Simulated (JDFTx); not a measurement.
SnS under changes of volume

One of the cells (24.389 Å³/atom); the others are scaled copies at fixed shape and fractional positions:

```xyz
2
Lattice="0.0000 2.9000 2.9000 2.9000 0.0000 2.9000 2.9000 2.9000 0.0000" Properties=species:S:1:pos:R:3 pbc="T T T"
Sn    2.9000    2.9000    2.9000
S     0.0000    0.0000    0.0000
```

Measurements of this composition are mostly on another form, of space group No. 62.

| Item | Value |
| --- | --- |
| Program | JDFTx 1.7.0 (patched build) |
| Functional | PBE |
| Potentials or basis | PseudoDojo-SR-PBE-0.5-standard with smoothed tails |
| Cutoff | 980 eV |
| Density cutoff | 7837 eV |
| k mesh | 8 × 8 × 8 |
| Occupations | fermi-dirac, width 0.05 eV |
| Spin | no spin polarisation |

```tsv
volume (Å³/atom)	energy over the lowest point (meV/atom)	pressure (GPa)	gap on the mesh (eV)
22.926	32.84	5.5	0.70
23.413	?	?	?
23.901	8.36	2.6	0.66
24.389	2.36	1.3	0.62
24.877	0.00	0.2	0.53
25.365	0.93	-0.8	0.44
25.852	4.83	-1.7	0.35
```

**Question.** What does the run at 23.413 Å³/atom give?

**Answer.** Energy over the lowest point 18.38 meV/atom; pressure 4.0 GPa; gap on the mesh 0.68 eV.

Worked out: A Birch-Murnaghan fit of order 3 (a polynomial in V^(-2/3)) to the other rows has its minimum at 24.98 Å³/atom with B0 = V·E''(V) = 54 GPa and B' = 4.1. It gives 18.39 meV/atom at 23.413 Å³/atom, against the run's 18.38, and -dE/dV = 4.0 GPa, against 4.0. A parabola through the other rows of the gap, of slope -1 eV per unit of ln V there, gives 0.69 eV, against the run's 0.68.

Energies are extrapolated to zero smearing.

Caveats: spin-orbit coupling is left out, which moves the levels of the heavy elements.

A mesh can miss the band edges.

Run times: 7 timed runs behind this (PBE equation of state; inputs of 2 atoms) needed 3.1 to 3.2 min of wall time each (median 3.1 min), on one thread of Arm Neoverse N1. Launch command: `jdftx -c 1 -i SnS.in -o SnS.out`. The hosts were shared with other jobs, which can slow a run.
